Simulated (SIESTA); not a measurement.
The system is KNbO3.

```xyz
5
Lattice="4.0292 0.0000 0.0000 0.0000 4.0292 0.0000 0.0000 0.0000 4.0292" Properties=species:S:1:pos:R:3 pbc="T T T"
Nb    2.0146    2.0146    2.0146
K     0.0000    0.0000    0.0000
O     2.0146    2.0146    0.0000
O     2.0146    0.0000    2.0146
O     0.0000    2.0146    2.0146
```

Measurements of this composition are mostly on another form, of space group No. 38.

Base run:

| Property | Result |
| --- | --- |
| Program | SIESTA 5.4.2 |
| Functional | PBE |
| Potentials or basis | PseudoDojo 0.4 standard (PBE files) |
| Basis | DZP (energy shift 0.002 Ry; d shell added on K) |
| Grid cutoff | 800 Ry |
| Energy shift | 0.002 Ry |
| k mesh | 7 × 7 × 7 |
| Occupations | fermi-dirac, width 0.05 eV |
| Spin | no spin polarisation |

Its results: band gap on the k mesh 1.28 eV, indirect (least direct gap 1.78 eV); pressure 3.2 GPa.

Task: The run is repeated on the same cell with these changes: functional from PBE to PW91; basis from DZP (energy shift 0.002 Ry; d shell added on K) to DZDP (energy shift 0.002 Ry; d shell added on K). What comes out?

Result: Band gap on the k mesh 1.39 eV, indirect (least direct gap 1.91 eV); pressure 2.7 GPa.

Several settings changed at once, so the effect can't be laid on one alone.

Caveats: semicore shells carry a single zeta, which can move pressures by several GPa and volumes by a few percent; an odd mesh through Γ misses points on the zone boundary, where band edges often lie; the basis of atomic orbitals isn't converged, which shifts pressures, moduli and gaps; the basis holds too few empty states to meet the f-sum rule, so the spectrum is short of weight at high energy (some runs); the potentials were made for another functional, which shifts forces and pressure (some runs).

Of two timed runs behind this (inputs of 5 atoms), the shorter took 2.1 min of wall time and the longer 5.9 min, on one thread of Intel Xeon Platinum 8488C (Sapphire Rapids). Among them: PBE single point, 2.1 min. Launch command of the longer: `siesta KNbO3.fdf > KNbO3.out 2>&1`. The hosts were shared, so the times are rough.
